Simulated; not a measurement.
# Equation of state of ZrAs

A database entry relaxed whole under r2SCAN (P6_3/mmc):

```
CELL_PARAMETERS angstrom
3.83207 0.00000 0.00000
-1.91603 3.31867 0.00000
0.00000 0.00000 12.88976
ATOMIC_POSITIONS crystal
Zr 0.33333 0.66667 0.11676
Zr 0.66667 0.33333 0.61676
Zr 0.33333 0.66667 0.38324
Zr 0.66667 0.33333 0.88324
As 0.00000 0.00000 0.00000
As 0.00000 0.00000 0.50000
As 0.66667 0.33333 0.25000
As 0.33333 0.66667 0.75000
```

The cell was scaled uniformly, its shape held, and the atoms relaxed at each volume with plane-wave PAW DFT (r2SCAN, 500 eV, 10×10×3 Γ-centred mesh, fermi-dirac occupations of width 0.100 eV; no spin, no spin-orbit coupling). One row is withheld.

```csv
volume (Å³/atom),energy over the lowest (meV/atom),pressure (GPa)
19.261,31.8,8.87
19.671,13.5,5.60
20.081,3.2,2.65
20.490,0.0,-0.01
20.900,?,?
21.310,12.5,-4.56
21.720,26.8,-6.51
```

Q: Fit the pressures of the other rows to the third-order Birch-Murnaghan form.

A: With f = [(V₀/V)^(2/3) − 1]/2 and P = 3B₀f(1 + 2f)^(5/2)[1 + 3(B₀′ − 4)f/2], least squares gives V₀ = 20.49 Å³ an atom, B₀ = 126 GPa and B₀′ = 4.2; the rows miss the fit by less than 0.01 GPa. The slope of the energies differs from these pressures by 0.08 GPa, since they are taken to zero smearing while pressures follow the free energy.

Q: What does the withheld row hold?

A: The fit gives -2.40 GPa at 20.900 Å³; the run gave -2.40 GPa and 3.3 meV an atom.

Caveats: the shape of the cell was held, so B₀ is an upper bound where the axes differ in stiffness; 0 K, fixed nuclei; the symmetry was kept, and this need not be the phase that is stable at 0 K; one mesh for all volumes; pressure is positive in compression.

Timing: 8 timed runs behind this (inputs of 8 atoms) took 45 to 88 s of wall time each (median 52 s), on 2 threads of Intel Xeon Platinum 8488C (Sapphire Rapids). Launch command: `dft run input.yaml --threads 2 --pin off --max-ram 5632MiB --backend cpu --events-out ev --progress --plain --runs-dir out`. The hosts were shared, and the program was a development build.
